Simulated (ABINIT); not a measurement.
# TePb: equation of state with rPW86PBE

TePb:

```
Pb Te
1.0
     0.00000    3.23100    3.23100
     3.23100    0.00000    3.23100
     3.23100    3.23100    0.00000
Pb Te
1 1
Direct
  0.00000 0.00000 0.00000
  0.50000 0.50000 0.50000
```

```
Program             : ABINIT 10.8.3 (patched build)
Task                : equation of state
Functional          : rPW86PBE
Potentials or basis : JTH PAW PBE v2.0 sp
Cutoff              : 408 eV
k mesh              : 7 × 7 × 7
Occupations         : fermi-dirac, width 0.05 eV
Spin                : no spin polarisation
```

The equilibrium volume is 37.65 Å³/atom (rough: see the caveat) and the bulk modulus is 36 GPa (rough).

Energy against volume, from the lowest point:
```tsv
volume (Å³/atom)	energy (meV/atom)
31.706	131.47
32.380	96.52
33.055	67.51
33.730	43.85
34.404	25.02
35.079	10.54
35.753	0.00
```

Run time: 77 s on 1 thread of Arm Neoverse V1, with other jobs on the host, peak memory 0.14 GiB.

Caveat: pressures at fixed basis lie under the slope of the energies; the minimum lies near or beyond the end of the volumes run; the PAW data sets were made with another functional, which shifts forces and pressure a little; this set keeps more shells in the core, which shifts pressures and gaps. The run has no spin-orbit coupling, so splittings on Pb, Te are missing.
